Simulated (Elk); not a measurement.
# Ga (C2/c) in Elk: settings compared

The runs below take Ga through band structure, with PBEsol, LDA.

Program: Elk 11.2.3 (patched build). These are calculated values, not measurements. Logs are shortened: lines on timing, memory, paths and dates and some standing lists are left out, and cuts for length are marked.

## 1. Starting point

Symmetry: C2/c, No. 15, monoclinic system. Conventional cell: a = 2.766 Å, b = 8.053 Å, c = 3.332 Å, α = 90.00°, β = 92.02°, γ = 90.00°. Ga (site symmetry 2) is surrounded by 8 Ga at 2.69 to 2.92 Å.

This isn't the form of Ga at room conditions, which is orthorhombic.

## 2. Band structure, PBEsol

File elk.in:

```
tasks
  0
  21

xctype
  22

rgkmax
  8.0

gmaxvr
  14.0

lmaxapw
  10

lmaxo
  10

nrmtscf
  1.5

nempty
  8

epspot
  1e-06

epsengy
  1e-05

maxscl
  120

stype
  3

swidth
  0.001837466

tforce
  .true.

plot1d
  7 80
  0.0 0.0 0.0
  -0.2794936799 -0.2794936799 0.0025046701
  -0.2865069778 -0.2865069778 0.4818696886
  -0.2724803819 -0.2724803819 0.5231396517
  0.0 0.0 0.5
  -0.5 0.5 0.5
  -0.7134930222 0.2865069778 0.5181303114

sppath
  './'

avec
  2.61349123036 -7.60898224081 0.00000000000
  2.61349123036 7.60898224081 0.00000000000
  -0.22194359920 0.00000000000 6.29265465895

atoms
  1
  'Ga.in'
  2
  0.1310000000 0.8690000000 0.7500000000   0.000 0.000 0.000
  0.8690000000 0.1310000000 0.2500000000   0.000 0.000 0.000

ngridk
  10 10 8
```

File Ga.in:

```
 'Ga'                                       : spsymb
 'gallium'                                  : spname
  -31.0000                                  : spzn
   127097.2539                              : spmass
  0.359211E-06    2.3800    55.5610    500    : rminsp, rmt, rmaxsp, nrmt
  11                                        : nstsp
   1   0   1   2.00000  T                   : nsp, lsp, ksp, occsp, spcore
   2   0   1   2.00000  T
   2   1   1   2.00000  T
   2   1   2   4.00000  T
   3   0   1   2.00000  T
   3   1   1   2.00000  T
   3   1   2   4.00000  T
   3   2   2   4.00000  F
   3   2   3   6.00000  F
   4   0   1   2.00000  F
   4   1   1   1.00000  F
   1                                        : apword
    0.1500   0  F                           : apwe0, apwdm, apwve
   0                                        : nlx
   4                                        : nlorb
   0   2                                    : lorbl, lorbord
    0.1500   0  F                           : lorbe0, lorbdm, lorbve
    0.1500   1  F
   1   2                                    : lorbl, lorbord
    0.1500   0  F                           : lorbe0, lorbdm, lorbve
    0.1500   1  F
   2   2                                    : lorbl, lorbord
    0.1500   0  F                           : lorbe0, lorbdm, lorbve
    0.1500   1  F
   2   2                                    : lorbl, lorbord
    0.1500   0  F                           : lorbe0, lorbdm, lorbve
   -0.7036   0  T
```

Potentials or basis: APW+lo.

On the command line:

```console
$ OMP_NUM_THREADS=2 elk
```

INFO.OUT:

```text
┌─────────────────────────┐
│ Elk code version 11.2.3 │
└─────────────────────────┘

All units are atomic (Hartree, Bohr, etc.)

┌─────────────────────────────────────────────────┐
│ Ground-state run starting from atomic densities │
└─────────────────────────────────────────────────┘

Lattice vectors :
   2.613491230      -7.608982241       0.000000000
   2.613491230       7.608982241       0.000000000
 -0.2219435992       0.000000000       6.292654659

Reciprocal lattice vectors :
   1.202067417     -0.4128794830      0.4239723671E-01
   1.202067417      0.4128794830      0.4239723671E-01
  -0.000000000       0.000000000      0.9984951738

Unit cell volume      :    250.2715663
Brillouin zone volume :   0.9911242301

Muffin-tin inner radius fraction :   0.1000000000E-01

Nuclei treated as point charges

Species : 1 (Ga)
 parameters loaded from : Ga.in
 name : gallium
 nuclear charge    :   -31.00000000
 electronic charge :    31.00000000
 atomic mass :    127097.2539
 muffin-tin radius :    2.380000000
 number of radial points in muffin-tin :    749
 inner part over the whole radius :   0.9956193875E-02
 number on inner part of muffin-tin    :    535
 approximate nuclear radius :   0.7562051033E-04
 number of mesh points to nuclear radius :    268
 atomic positions (lattice), magnetic fields (Cartesian) :
  1 :   0.13100000  0.36900000  0.25000000    0.00000000  0.00000000  0.00000000
  2 :  -0.13100000 -0.36900000 -0.25000000    0.00000000  0.00000000  0.00000000

Total number of atoms per unit cell :    2
Total muffin-tin volume :    112.9404402
 ratio of muffin-tin to unit cell volume :   0.4512715602

Spin treatment :
 spin-unpolarised

Number of Bravais lattice symmetries :    4
Number of crystal symmetries         :    4
Crystal has inversion symmetry
Real symmetric eigensolver will be used

k-point grid :     10    10     8
k-point offset :    0.000000000       0.000000000       0.000000000
k-point set is reduced with full crystal symmetry group
Total number of k-points :      227

Muffin-tin radius times maximum |G+k| :    8.000000000
 using average radius
Maximum |G+k| for APW functions       :    3.361344538
Maximum (1/2)|G+k|²                   :    5.649318551
Maximum |G| for potential and density :    14.00000000
Constant for pseudocharge density :    8
 order of it for each species :   15
 order of it for pair densities of each species (exact exchange by exxq0 0: 19) :   13
Radial integration step length :    1

G-vector grid sizes :     36    36    30
Number of G-vectors :    11595

[... 74 lines left out ...]
   atom 2                    :    29.55439000     (  0.8812472496E-03)
 total in muffin-tins        :    59.10878000
 total calculated charge     :    61.99823714
 total charge                :    62.00000000
 error                       :   0.1762856361E-02

┌─────────────────┐
│ Loop number : 2 │
└─────────────────┘

Energies :
 Fermi                       :     0.13269668456155
 sum of occupied eigenvalues :     -2233.0589985401
 electron kinetic            :      3959.4521429022
 core electron kinetic       :      3692.8228024294
 Coulomb                     :     -7696.8550522128
 Coulomb potential           :     -5997.7416812980
 nuclear-nuclear             :     -549.63499484801
 electron-nuclear            :     -8310.0996234586
 Madelung                    :     -4697.9842115638
 xc potential                :     -194.76946014434
 exchange                    :     -144.78630150283
 correlation                 :     -3.4385333474795
 electron entropic           :    -0.20414819825931E-03
 total energy                :     -3885.6279483090
[... 9 lines left out ...]
Charges :
 core                        :    36.00000000
 valence                     :    26.00000000
 interstitial                :    2.890306009
 muffin-tins (core leakage)
  species : 1 (Ga)
   atom 1                    :    29.55484700     (  0.8804400539E-03)
   atom 2                    :    29.55484700     (  0.8804400539E-03)
 total in muffin-tins        :    59.10969399
 total calculated charge     :    61.99823876
 total charge                :    62.00000000
 error                       :   0.1761241799E-02

RMS change in Kohn-Sham potential (target) :   0.9542327871E-01 (  0.1000000000E-05)
Absolute change in total energy (target)   :   0.4664954595E-01 (  0.1000000000E-04)

[... 12 loops left out; their totals and residuals stand in TOTENERGY.OUT and RMSDVS.OUT ...]

┌──────────────────┐
│ Loop number : 15 │
└──────────────────┘

Energies :
 Fermi                       :     0.21913130841023
 sum of occupied eigenvalues :     -2229.3512458624
 electron kinetic            :      3961.8081207946
 core electron kinetic       :      3692.9889008335
 Coulomb                     :     -7698.7383646069
 Coulomb potential           :     -5996.5554784956
 nuclear-nuclear             :     -549.63499484801
 electron-nuclear            :     -8314.9961590340
 Madelung                    :     -4700.4606253591
 xc potential                :     -194.60388816138
 exchange                    :     -144.94899051398
 correlation                 :     -3.4402335484267
 electron entropic           :    -0.21198323861456E-03
 total energy                :     -3885.3196798580
[... 9 lines left out ...]
Charges :
 core                        :    36.00000000
 valence                     :    26.00000000
 interstitial                :    2.839290654
 muffin-tins (core leakage)
  species : 1 (Ga)
   atom 1                    :    29.58035467     (  0.8404704967E-03)
   atom 2                    :    29.58035467     (  0.8404704967E-03)
 total in muffin-tins        :    59.16070935
 total calculated charge     :    61.99831869
 total charge                :    62.00000000
 error                       :   0.1681310386E-02

RMS change in Kohn-Sham potential (target) :   0.7589235714E-08 (  0.1000000000E-05)
Absolute change in total energy (target)   :   0.2677768862E-05 (  0.1000000000E-04)

Convergence targets achieved

┌──────────────────┐
│ Loop number : 16 │
└──────────────────┘

Energies :
 Fermi                       :     0.21913129766775
 sum of occupied eigenvalues :     -2229.3512464846
 electron kinetic            :      3961.8081200121
 core electron kinetic       :      3692.9889004010
 Coulomb                     :     -7698.7383645328
 Coulomb potential           :     -5996.5554784549
 nuclear-nuclear             :     -549.63499484801
 electron-nuclear            :     -8314.9961589624
 Madelung                    :     -4700.4606253053
 xc potential                :     -194.60388804183
 exchange                    :     -144.94899051307
 correlation                 :     -3.4402335484089
 electron entropic           :    -0.21198324016563E-03
 total energy                :     -3885.3196805654
[... 9 lines left out ...]
Charges :
 core                        :    36.00000000
 valence                     :    26.00000000
 interstitial                :    2.839290652
 muffin-tins (core leakage)
  species : 1 (Ga)
   atom 1                    :    29.58035467     (  0.8404704928E-03)
   atom 2                    :    29.58035467     (  0.8404704928E-03)
 total in muffin-tins        :    59.16070935
 total calculated charge     :    61.99831869
 total charge                :    62.00000000
 error                       :   0.1681310379E-02

┌──────────────────────────────┐
│ Self-consistent loop stopped │
└──────────────────────────────┘

Warning : core states of species 1 leak from the muffin-tin :   0.8404704928E-03

Wrote STATE.OUT

Warning : forces can be off the total's slope at a low rgkmax or by a GGA

Forces :
 species :    1 (Ga)
  atom :    1
   Hellmann-Feynman          :    -0.00000000    0.16768968   -0.00000000
   IBS                       :     0.00000000   -0.17152588    0.00000000
   total force               :     0.00000000   -0.00383621    0.00000000
   total magnitude           :     0.00383621
  atom :    2
   Hellmann-Feynman          :     0.00000000   -0.16768968    0.00000000
   IBS                       :    -0.00000000    0.17152588   -0.00000000
   total force               :    -0.00000000    0.00383621    0.00000000
   total magnitude           :     0.00383621
```

stdout:

```text
┌─────────────────────────────────┐
│ Elk code version 11.2.3 started │
└─────────────────────────────────┘

Info(readinput): the functional depends on the density's gradient
 twice the muffin-tin radial points are taken where nrmtscf is not given

┌──────────────────┐
│ Current task : 0 │
└──────────────────┘

Info(findsymcrys): atomic basis shift (lattice) :
   0.000000000      0.5000000000      0.5000000000
See GEOMETRY.OUT for new atomic positions

┌───────────────────┐
│ Current task : 21 │
└───────────────────┘

Info(bandstr):
 Band structure plot written to BAND_Sss_Aaaaa.OUT
 for all species and atoms

 Columns in the file are :
  distance, eigenvalue, total atomic character, l character (l = 0...3)

 Fermi energy is at zero in plot

 Vertex location lines written to BANDLINES.OUT

┌──────────────────┐
│ Elk code stopped │
└──────────────────┘
```

BANDLINES.OUT:

```text
0.000000000      -1.430678508
   0.000000000       2.074178782

  0.6722747996      -1.430678508
  0.6722747996       2.074178782

   1.150621020      -1.430678508
   1.150621020       2.074178782

   1.204793775      -1.430678508
   1.204793775       2.074178782

   1.859873353      -1.430678508
   1.859873353       2.074178782

   2.272752836      -1.430678508
   2.272752836       2.074178782

   2.786018847      -1.430678508
   2.786018847       2.074178782
```

It took 1.8 min on 2 threads of Arm Neoverse V2, shared host; peak memory 0.14 GiB.

What came out:

| Property | Result |
| --- | --- |
| Free energy | -105724.9345 eV |
| Largest force | 0.197 eV/Å |
| Band gap along the path | none (metal or under the smearing width) |
| Density of states at the Fermi level | 0.71 states/eV per cell |

Forces in eV/Å, atoms in the order of the input:
```
Ga   0.000 -0.197  0.000
Ga   0.000  0.197  0.000
```

Levels at the corners of the path, in eV from the Fermi level:
| point | band 11 | band 12 | band 13 | band 14 | band 15 | band 16 |
| --- | --- | --- | --- | --- | --- | --- |
| Γ | -11.22 | -2.09 | -1.62 | 1.63 | 5.42 | 9.71 |
| Y | -5.54 | -5.10 | -3.82 | 4.15 | 4.60 | 6.37 |
| F | -2.74 | -2.57 | -1.93 | -1.48 | -0.02 | 0.53 |
| H | -2.57 | -2.39 | -2.00 | -1.53 | 0.38 | 0.61 |
| Z | -7.78 | -7.78 | 1.70 | 1.70 | 2.44 | 2.44 |
| I | -6.00 | -6.00 | -4.40 | -4.40 | 10.87 | 10.87 |
| F1 | -2.74 | -2.57 | -1.93 | -1.48 | -0.02 | 0.53 |

Caveat: forces at this basis size can be off by some per cent; some core charge leaks from the spheres.

(Part 1 of 2 ends here.)
